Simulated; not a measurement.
Sensitivity of the gradients in BaBAsO5 to the input

Cell: a computed structure from the Materials Project (it need not be an observed phase).

Space group P3_121 (No. 152); a = 7.4401, c = 7.2015 Å, γ = 120.00°.

| site | Wyckoff | site symmetry | x | y | z |
| --- | --- | --- | --- | --- | --- |
| Ba | 3b | .2. | 0.3897 | 0.3897 | 0.5000 |
| B | 3b | .2. | 0.9045 | 0.9045 | 0.5000 |
| As | 3a | .2. | 0.6065 | 0.0000 | 0.3333 |
| O10 | 3a | .2. | 0.9739 | 0.9739 | 0.0000 |
| O13 | 6c | 1 | 0.5673 | 0.1510 | 0.4828 |
| O16 | 6c | 1 | 0.1441 | 0.8227 | 0.8124 |

One atom of each set is listed.

Reference run. All values are calculated (DFT, PBE, plane waves and PAW, scalar-relativistic, 420 eV cutoff, Γ-centred 3×3×3 k-points, Fermi–Dirac smearing 0.02 eV), not measured.

Q: The input is changed as follows: `scf.mixing.algorithm`: not typed → msr1; `scf.mixing.beta`: not typed → 0.9; `scf.mixing.ndim`: not typed → 2; `kpoints.mp_grid.grid`: [3, 3, 3] → [2, 2, 2]; `hamiltonian.dispersion`: not typed → d4. What happens to V_zz (10²¹ V/m²) and η?

A: 

```tsv
site	V_zz reference	η reference	V_zz changed	η changed
Ba	-9.71	0.40	-9.71	0.40
B	-0.75	0.80	-0.75	0.80
As	11.08	0.94	11.08	0.94
O10	11.01	0.33	11.01	0.33
O13	14.22	0.12	14.22	0.12
O16	12.30	0.64	12.30	0.65
```

No V_zz moves by more than 0.01. The dispersion term itself leaves the density as it is. SCF iterations: 8 and 10. In the changed run the k-mesh is coarser than the standard one, yet the gradients stay close to the reference.

On the reference run: The largest force is 0.3 eV/Å, so the atoms aren't at the calculated equilibrium and relaxing them would move these values. Without spin–orbit coupling (the program notes it for Ba) the gradients can shift by some per cent, and by up to a factor of two, as the program warns.

Run times: of two timed runs behind this (inputs of 24 atoms), the shorter took 13 s of wall time and the longer 26 s, on one thread of Intel Xeon 6975P-C (Granite Rapids). Launch command: `dft run input.yaml --threads 1 --pin off --max-ram 2560MiB --backend cpu --events-out ev --progress --plain --runs-dir out`. The hosts were shared with other jobs. The program was a development build.
